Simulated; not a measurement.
# What a change of settings does to a run on TaCuN2

The cell comes from COD entry 4030363, which wasn't checked; take it as a given geometry.

First run: DFT, PBE, PAW with the program's default frozen-core files, scalar-relativistic.

Command: `dft run input.yaml --threads 1 --pin off --max-ram 4096MiB --backend cpu --events-out ev --progress --plain --runs-dir out` The run took 52 s on 1 thread of Arm Neoverse V2 (shared host), peak memory 0.54 GiB.

```yaml
crystal:
  lattice:
    - [1.5680009383, 0.9052857638, 5.81267]
    - [-1.5680009383, 0.9052857638, 5.81267]
    - [0.0, -1.8105715276, 5.81267]
  atoms:
    - { symbol: Ta, position: [0.5, 0.5, 0.5] }
    - { symbol: Cu, position: [0.0, 0.0, 0.0] }
    - { symbol: "N", position: [0.119, 0.119, 0.119] }
    - { symbol: "N", position: [0.881, 0.881, 0.881] }
kpoints:
  mp_grid: { grid: [12, 12, 12] }
  band_path:
    path:
      - [0.0, 0.0, 0.0]
      - [0.5, 0.5, 0.5]
      - [0.8171626346, 0.1828373654, 0.5]
      - [0.5, -0.1828373654, 0.1828373654]
      - [0.5, 0.0, 0.0]
      - [0.0, 0.0, 0.0]
      - [0.3414186827, -0.3414186827, 0.0]
      - [0.6585813173, 0.0, 0.3414186827]
      - [0.5, 0.0, 0.5]
    npoints: 14
scf:
  occupations: { method: fermi_dirac, width: 0.05 }
hamiltonian:
  xc: pbe
  pseudopotentials: { kind: paw }
output:
  forces: true
  stress: true
  eigenvalues: true
  efg: { contact_densities: true }
  populations: true
  bader: true
  dos: { projected: true, de: 0.2, e_range: [-14, 8] }
  write_density: true
  write_potential: true
  elf: true
  volumetric_format: npy
```

Result: converged; pressure 24.3 GPa; largest force 6.569 eV/Å; gap on the k mesh 0.93 eV; 6 SCF iterations.

Spin–orbit coupling is left out, though it moves levels of the heavy atoms by tenths of an eV or more.

The input is then changed:

```diff
@@ -10,5 +10,5 @@
     - { symbol: "N", position: [0.881, 0.881, 0.881] }
 kpoints:
-  mp_grid: { grid: [12, 12, 12] }
+  mp_grid: { grid: [18, 18, 18] }
   band_path:
     path:
@@ -26,5 +26,5 @@
   occupations: { method: fermi_dirac, width: 0.05 }
 hamiltonian:
-  xc: pbe
+  xc: r2scan
   pseudopotentials: { kind: paw }
 output:
@@ -34,9 +34,3 @@
   efg: { contact_densities: true }
   populations: true
-  bader: true
-  dos: { projected: true, de: 0.2, e_range: [-14, 8] }
-  write_density: true
-  write_potential: true
-  elf: true
-  volumetric_format: npy
```

**Question.** What does the second run give?

**Answer.** It converged; pressure 20.9 GPa; largest force 6.707 eV/Å; gap on the k mesh 1.26 eV; 10 SCF iterations.

The results part of its log:

```
SCF 1 converged in 10 iterations: F = -17346.439205 eV  dr2 = 1.85e-9
  greatest PAW one-centre occupation: 1.000 electrons in one spin orbital (limit 2), on the Cu atom at site 1 (counted from 0), in its partial waves of l = 0
NSCF: frozen V_eff on 113 k-points
SCF converged after 10 iterations
Free energy (F): -17346.439205 eV
Harris-Foulkes:  -17346.439205 eV  (|F-HF|=1.22e-9)
Internal energy: -17346.439205 eV  (E = F + TS)
E sigma→0 (E₀):  -17346.439205 eV
Entropy (-TS):   -0.000000 eV (-0.000 meV/atom)
Fermi energy:    13.215756 eV
--- Per-component energies (eV) ---
  E_band       = -612.666508
  E_kinetic    = 936.982715
  E_local      = -6083.731613  (includes V_loc(G=0)·N_el)
  E_nonlocal   = 510.901232
  E_hartree    = 2587.627477
  E_xc         = -407.649652
  E_vxc        = -514.839894  (∫ρ·V_xc dr)
  E_paw        = -10367.892219  (= ΣΔE_a)
  E_vpaw       = -666.474214  (= ΣTr[D̂ρ^β])
  E_aug_tail   = 0.000236  (compensation charges beyond the density's cutoff)
  E_vtau       = 29.242963  (kinetic-family band-sum trace: ∫τ·v_τ [+ j·A + Jᵃ·Aᵃ] dr)
  E_ewald      = -4521.560863
  E_core_change = -1.116517  (= ΣΔE_core)
  E_smearing   = -0.000000  (= −TS)
  E_closure    = 0.000000  (closes the sum)
  Σ components = -17346.439205   (vs F -17346.439205, Δ=0.00e0)
--- Forces (eV/Å), atoms counted from 1 ---
  atom   1  Ta     0.00000000     0.00000000     0.00000000
  atom   2  Cu     0.00000000     0.00000000    -0.00000000
  atom   3  N     -0.00000000     0.00000000    -6.70676718
  atom   4  N     -0.00000000    -0.00000000     6.70676718
  max |Σ_I F_I| component: 8.88e-16 eV/Å
--- Stress (GPa, compression-positive) ---
       28.228560       0.000000       0.000000
        0.000000      28.228560       0.000000
        0.000000       0.000000       6.190919
  P = ⅓ Tr σ = 20.8827 GPa (208.827 kbar)
--- PAW observables at the nuclei: V_zz in 10²¹ V/m², potentials from the cell's mean, atoms counted from 1 ---
  atom   1  Ta V_zz =   +40.853228   η = 0.0000   by run symmetry: allowed
            electrostatic potential = -14491.388075 V   contact ρ = 8150776.083523 e/Å³
  atom   2  Cu V_zz =    -4.471884   η = 0.0000   by run symmetry: allowed
            electrostatic potential = -3761.615616 V   contact ρ = 147411.713411 e/Å³
  atom   3  N  V_zz =    +3.639474   η = 0.0000   by run symmetry: allowed
            electrostatic potential = -521.627011 V   contact ρ = 1411.835488 e/Å³
  atom   4  N  V_zz =    +3.639474   η = 0.0000   by run symmetry: allowed
            electrostatic potential = -521.627011 V   contact ρ = 1411.835488 e/Å³
--- Band table (eV; the first three rows and the last of 580) ---
  k-point 0: bands = ["-102.8259", "-58.7547", "-58.6271", "-58.6271", "-57.3940", "-23.4481", "-23.0915", "-23.0915", "-4.9966", "-0.9257", "5.3956", "5.8913", "5.8913", "9.5486", "10.1878", "10.7408", "10.7408", "10.9766", "10.9766", "12.1412", "12.1412", "14.3779", "14.6244", "14.6244", "17.6237", "21.1846"]
  k-point 1: bands = ["-102.8259", "-58.7547", "-58.6273", "-58.6272", "-57.3928", "-23.4442", "-23.1172", "-23.0967", "-4.9183", "-1.0012", "5.4544", "5.9199", "5.9516", "9.5602", "10.2784", "10.7302", "10.7526", "10.9661", "10.9729", "11.8736", "11.9759", "14.4093", "14.7943", "14.8262", "17.6458", "21.0795"]
  k-point 2: bands = ["-102.8259", "-58.7547", "-58.6278", "-58.6273", "-57.3892", "-23.4329", "-23.1904", "-23.1116", "-4.6920", "-1.2076", "5.6274", "6.0003", "6.1268", "9.5693", "10.4449", "10.7072", "10.7843", "10.9528", "10.9551", "11.3643", "11.6166", "14.4841", "15.1332", "15.2960", "17.6836", "20.7820"]
  k-point 579: bands = ["-102.8259", "-58.7547", "-58.6271", "-58.6271", "-57.3940", "-23.4485", "-23.0915", "-23.0915", "-4.9361", "-1.1360", "5.9227", "5.9227", "6.4943", "8.2322", "9.8415", "10.5729", "10.5729", "10.7491", "10.7491", "12.6237", "12.6237", "14.5897", "14.5897", "15.6756", "17.2644", "20.8002"]
--- Löwdin populations: 4 sites ---
  site symbol       q [e]
     0     Ta     11.5808
     1     Cu     18.4609
     2      N      5.8934
     3      N      5.8934
  spilling = 0.004080 (of n_electrons = 42.000000)
```
